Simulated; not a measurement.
The system is TiBr2.

```
Br Ti
1.0
     3.62900    0.00000    0.00000
    -1.81450    3.14281    0.00000
     0.00000    0.00000    6.49200
Br Ti
2 1
Direct
  0.66667 0.33333 0.75000
  0.33333 0.66667 0.25000
  0.00000 0.00000 0.00000
```

Program: an electronic-structure code. Alike in all runs: task band structure; level PBEsol+U; potentials or basis built-in PAW; no spin polarisation; cell as given; k mesh 8 × 8 × 4; cutoff (eV) 420; smearing fermi-dirac 0.05 eV.

Order these runs on this cell by their pressure, lowest first.
A. U Ti d U = 6 eV
B. U Ti d U = 8 eV
C. U Ti d U = 4 eV
D. U Ti d U = 2 eV

D (-2.8 GPa), C (-0.4 GPa), A (1.7 GPa), B (3.6 GPa).

Caveats: this functional lacks dispersion, which binds the layers, so the pressure and a relaxed spacing across them are unreliable; U without spin polarisation on a metal has little footing; the PAW data sets come from PBE, with cores solved anew for the run's functional, which leaves a small shift of forces and pressure.

Run times: 4 timed runs behind this (PBEsol+U band structure; inputs of 3 atoms) needed 3.7 to 4.9 s of wall time each, on 2 threads of Intel Xeon Platinum 8488C (Sapphire Rapids). The hosts were shared, and the program was a development build.
